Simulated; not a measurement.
Crystal: YRh.

```
Rh Y
1.0
     3.40700    0.00000    0.00000
     0.00000    3.40700    0.00000
     0.00000    0.00000    3.40700
Rh Y
1 1
Direct
  0.00000 0.00000 0.00000
  0.50000 0.50000 0.50000
```

- Program: an electronic-structure code
- Task: relaxation of cell and atoms
- Functional: RPBE
- Potentials or basis: all-electron LAPW, scalar-relativistic
- Basis error allowed: 0.001 eV/atom
- k mesh: 8 × 8 × 8
- Occupations: fermi-dirac, width 0.05 eV
- Spin: no spin polarisation

At the start: volume 19.77 Å³/atom.

Task: Where does the relaxation end?

Result: Over 5 steps the energy falls by 17.7 meV/atom and the volume is 20.81 Å³/atom (+5.3 %); space group Pm-3m (No. 221, to 0.05 Å).

The path:
| step | energy change (eV) | largest force (eV/Å) | volume (Å³) |
| --- | --- | --- | --- |
| 1 | 0.0000 | 0.0000 | 39.55 |
| 2 | -0.0350 | 0.0000 | 41.88 |
| 3 | -0.0354 | 0.0000 | 41.65 |
| 4 | -0.0354 | 0.0000 | 41.63 |
| 5 | -0.0354 | 0.0000 | 41.63 |

Final structure:
```
CELL_PARAMETERS angstrom
3.46565 0.00000 0.00000
0.00000 3.46565 0.00000
0.00000 0.00000 3.46565
ATOMIC_POSITIONS crystal
Rh 0.00000 0.00000 0.00000
Y 0.50000 0.50000 0.50000
```

The RPBE cell relaxation behind this (2 atoms in its input) needed 52 s on one thread of Arm Neoverse V1, with a peak memory of 0.33 GiB. The command was `dft run input.yaml --threads 1 --pin off --max-ram 3072MiB --backend cpu --events-out ev --progress --plain --runs-dir out`. The host was shared, so the time is rough. The program was a development build.
